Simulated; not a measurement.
Debugging a convergence test of the k-point mesh of CdTe, space group P3_121 (unnamed code through its Python package).

Contents of `cdte.xyz`:
```text
6
Lattice="4.6240263 0.0 0.0 -2.31201315 4.00452425 0.0 0.0 0.0 10.50007221" Properties=species:S:1:pos:R:3 pbc="T T T"
Cd    2.34029642    0.00000000    3.50002403
Cd   -1.17014821    2.02675616    7.00004818
Cd    1.14186494    1.97776809    0.00000000
Te    2.32423233    0.00000000    8.75006014
Te   -1.16211616    2.01284424    1.75001207
Te    1.14989699    1.99168001    5.25003611
```

Script `kconv.py`:
```python
"""Convergence of CdTe with the k-point mesh."""

import dft as az
import pandas as pd

cdte = az.Crystal.from_extxyz("cdte.xyz")

calculation = cdte.calculation()
calculation = calculation.functional(az.Functional.LDA)
calculation = calculation.occupations(az.OccupationsMethod.FIXED)
calculation = calculation.basis(420)
calculation = calculation.band_table()

rows = []
for value in [0.9, 0.7, 0.55, 0.45, 0.35]:
    data = calculation.kpoints(spacing=value).run(threads=1).report
    rows.append((value, data["free_energy_ev"] / len(data["lattice"]["sites"]), data["n_iterations"], data["gap_by_band_count_ev"], data["n_kpoints"]))

table = pd.DataFrame(rows, columns=["spacing (1/A)", "F/atom (eV)", "iterations", "gap by band count (eV)", "k-points"])
print(table.round(5).to_string(index=False))

# differences from the last row
for row in rows[:-1]:
    shift = 1000 * (row[1] - rows[-1][1])
    print(f"{row[0]}: {shift:+.2f} meV/atom" + ("  (within 5 meV)" if abs(shift) < 5 else ""))
```

```console
$ python kconv.py
RunWarning: iter 1: σ=0 fill of 54 bands saw a band overlap (occupied 7.9323 eV > unoccupied 7.8870 eV) — on an unconverged iterate often a transient of an unconverged empty band; one that stands at [...]
RunWarning: the bands overlap at the fill by count (54 filled at each k-point of a channel): the highest filled level, 7.898143 eV at k-index 1, stands 0.0736 eV over the lowest empty one, 7.824552 [...]
 spacing (1/A)  F/atom (eV)  iterations  gap by band count (eV)  k-points
          0.90  -7472.51566           7                 0.11631         2
          0.70  -7472.71156           7                 0.14537         3
          0.55  -7472.73700           7                -0.07359         6
          0.45  -7472.76517           7                -0.05874         8
          0.35  -7472.77227           7                -0.05334        10
0.9: +256.61 meV/atom
0.7: +60.70 meV/atom
0.55: +35.26 meV/atom
0.45: +7.09 meV/atom
```
(Warnings from the package without file and line, shortened, repeats left out.)

The script ran to its end, but the result can't be trusted. Why?

The fault: fixed occupations, though the bands overlap at this level of theory. The change:

```diff
--- before
+++ after
@@ -9,5 +9,4 @@
 calculation = calculation.functional(az.Functional.LDA)
-calculation = calculation.occupations(az.OccupationsMethod.FIXED)
+calculation = calculation.occupations("fermi_dirac", width=0.05)
 calculation = calculation.basis(420)
-calculation = calculation.band_table()
 
@@ -16,5 +15,5 @@
     data = calculation.kpoints(spacing=value).run(threads=1).report
-    rows.append((value, data["free_energy_ev"] / len(data["lattice"]["sites"]), data["n_iterations"], data["gap_by_band_count_ev"], data["n_kpoints"]))
+    rows.append((value, data["free_energy_ev"] / len(data["lattice"]["sites"]), data["n_iterations"], data["n_kpoints"]))
 
-table = pd.DataFrame(rows, columns=["spacing (1/A)", "F/atom (eV)", "iterations", "gap by band count (eV)", "k-points"])
+table = pd.DataFrame(rows, columns=["spacing (1/A)", "F/atom (eV)", "iterations", "k-points"])
 print(table.round(5).to_string(index=False))
```

The mended script runs so:

```console
$ python kconv.py
 spacing (1/A)  F/atom (eV)  iterations  k-points
          0.90  -7472.51785           7         2
          0.70  -7472.71234           6         3
          0.55  -7472.73899           6         6
          0.45  -7472.76623           6         8
          0.35  -7472.77300           6        10
0.9: +255.15 meV/atom
0.7: +60.66 meV/atom
0.55: +34.01 meV/atom
0.45: +6.77 meV/atom
```

This cell is a computed structure, which may not be the phase found in nature. Shifts are counted from the finest mesh, which is itself no proven limit. Wall time of the script: 17 s on 1 thread of Arm Neoverse V2 (shared host), peak memory 0.51 GiB.
